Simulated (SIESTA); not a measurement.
The system is WN2.

```
CELL_PARAMETERS angstrom
1.44500 0.83427 5.46667
-1.44500 0.83427 5.46667
0.00000 -1.66854 5.46667
ATOMIC_POSITIONS crystal
W 0.00000 0.00000 0.00000
N 0.82300 0.82300 0.82300
N 0.17700 0.17700 0.17700
```

* Program: SIESTA 5.4.2
* Task: single point
* Functional: PBE
* Potentials or basis: PseudoDojo 0.4 standard (PBE files)
* Basis: DZP (energy shift 0.002 Ry)
* Grid cutoff: 800 Ry
* Energy shift: 0.002 Ry
* k mesh: 11 × 11 × 11
* Occupations: fermi-dirac, width 0.05 eV
* Spin: no spin polarisation

On this cell: pressure -17.3 GPa; largest force 0.485 eV/Å; band gap on the k mesh none (metal or under the smearing width).

The same run follows on a disturbed copy (atoms moved at random, drawn with an rms of 0.05 Å):

```
W N
1.0
     1.44500    0.83427    5.46667
    -1.44500    0.83427    5.46667
     0.00000   -1.66854    5.46667
W N
1 2
Direct
  0.99710 0.00174 0.99246
  0.82420 0.82931 0.81419
  0.16783 0.16825 0.19341
```

Problem. What does the disturbed cell give?

Solution. The energy (extrapolated to zero smearing) moves by -5.5 meV/atom; pressure -17.4 GPa; largest force 0.844 eV/Å; band gap on the k mesh none (metal or under the smearing width).

Forces in eV/Å, atoms in the order of the input:
```
W   -0.002  0.029 -0.320
N    0.013  0.412 -0.401
N   -0.010 -0.442  0.720
```

Stress tensor (GPa, compression positive):
```
-14.74  -0.34  -0.02
 -0.34 -22.37  -0.31
 -0.02  -0.31 -15.20
```

Caveats: semicore shells carry a single zeta, which can move pressures by several GPa and volumes by a few percent; the basis of atomic orbitals isn't converged, which shifts pressures, moduli and gaps; so large a pressure means that the cell lies far from this level's equilibrium, or that cutoff or potentials fall short (some runs).

Time and hardware: of two timed runs behind this (PBE single point; inputs of 3 atoms), the shorter took 3.6 min of wall time and the longer 3.8 min, on one thread of Arm Neoverse V2. Launch command of the longer: `siesta < WN2.fdf > WN2.out 2>&1`. The hosts were shared with other jobs, which can slow a run.
